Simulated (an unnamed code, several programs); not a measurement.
A 12-atom cell of MgO₂ (Pa-3) from a materials database, relaxed with r2SCAN in the unnamed code (plane waves, PAW): the symmetry is Pa-3 (No. 205, cubic); a = 4.834 Å in the conventional setting, 9.41 Å³ an atom. Mg has 6 O at 2.08 Å; O has 1 O at 1.49 Å and 3 Mg at 2.08 Å. The cell was then scaled with its shape and fractional coordinates held, which makes it stiffer than a relaxed compression. Spin-unpolarised throughout; all numbers are computed.

```
V (Å³/atom)  E (meV/atom)
      8.848         18.20
      9.413          0.00
      9.696          3.84
      9.978         14.68
```

Problem. Pass a cubic E = c₀ + c₁u + c₂u² + c₃u³, with u = V − 9.484 Å³, through these points.

Solution. c₀ = 0.24, c₁ = +6.881, c₂ = 49.621, c₃ = -8.8215 (meV and Å³).

Problem. Where is the minimum, and what bulk modulus follows?

Solution. dE/du = 0 at u = -0.068, so V₀ = 9.42 Å³. B = V₀ d²E/dV² = 9.42 × (2c₂ + 6c₃u) = 9.42 × 102.846 = 968 meV/Å³, and 1 meV/Å³ is 0.16022 GPa: 155 GPa. A third-order Birch-Murnaghan fit to all five points gives 9.41 Å³ and 154 GPa.

Problem. Predict the energy and the pressure at the withheld volume, 9.131 Å³.

Solution. With u = -0.353: E ≈ 4.38 meV and P = −dE/dV ≈ +5.04 GPa. The run gives 4.33 meV and, from its stress, +5.02 GPa.

Run times: 5 of the runs behind this (r2SCAN single point; inputs of 12 atoms) took 8.2 to 9.5 s of wall time each (median 8.4 s), on 2 threads of Arm Neoverse N1. Launch command: `dft run input.yaml --threads 2 --pin off --max-ram 3686MiB --backend cpu --events-out ev --progress --plain --runs-dir out`. The hosts were shared, and the unnamed code was a development build.
